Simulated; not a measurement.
Runs of the program on BW. Symmetry: Cmcm, No. 63, orthorhombic system. The conventional cell has a = 3.162 Å, b = 8.482 Å, c = 3.095 Å, α = 90.00°, β = 90.00°, γ = 90.00°. W (site symmetry m2m) is surrounded by 7 B at 2.32 to 2.50 Å. B (site symmetry m2m) is surrounded by 2 B at 1.86 Å. The cell comes from a database or a generator and needn't be the stable form of this composition.

| level | U | hubbard projectors | double counting | gap on the mesh (eV) | pressure (GPa) | largest force (eV/Å) |
| --- | --- | --- | --- | --- | --- | --- |
| r2SCAN+U | W d U = 3 eV | ortho-atomic (the default) | fll (the default) | none | (b) | 0.06 |
| r2SCAN+U | W d U = 6 eV | ortho-atomic (the default) | fll (the default) | none | 1.6 | 0.16 |
| r2SCAN+U | W d U = 4 eV | ortho-atomic (the default) | fll (the default) | none | (a) | 0.08 |
| r2SCAN+U | W d U = 1 eV | ortho-atomic (the default) | fll (the default) | none | -0.9 | 0.02 |
| r2SCAN+U | W d U = 8 eV | ortho-atomic (the default) | fll (the default) | none | 5.2 | 0.18 |
| r2SCAN+U | W d U = 2 eV | ortho-atomic (the default) | fll (the default) | none | (c) | 0.04 |
| r2SCAN | - | - | - | none | -1.1 | 0.03 |
| r2SCAN+U | W d U = 5 eV | ortho-atomic (the default) | fll (the default) | none | 0.6 | 0.13 |

Alike in all rows: task projected density of states; potentials or basis built-in PAW; no spin polarisation; cell as given; k mesh 9 × 9 × 9; cutoff (eV) 500; smearing fermi-dirac 0.05 eV.

Question: Estimate the missing entries.

Answer: (a) 0.0; (b) -0.4; (c) -0.7.

Caveats: the PAW data sets come from PBE, with cores solved anew for the run's functional, which leaves a small shift of forces and pressure; the density of states is complete only up to the lowest level of the last band computed; U without spin polarisation on a metal has little footing (some runs); the U is typed as a test and isn't derived for this compound (some runs).

A k mesh can miss the band edges, and the runs leave out spin-orbit coupling on W.

A gap of «none» marks a metal or a gap under the smearing width.

Time and hardware: 8 timed runs behind this (inputs of 4 atoms) took 17 to 28 s of wall time each (median 25 s), on 2 threads of Intel Xeon Platinum 8375C (Ice Lake). Launch command: `dft run input.yaml --threads 2 --pin off --max-ram 5632MiB --backend cpu --events-out ev --progress --plain --runs-dir out`. The hosts were shared, so the times are rough. The program was a development build.
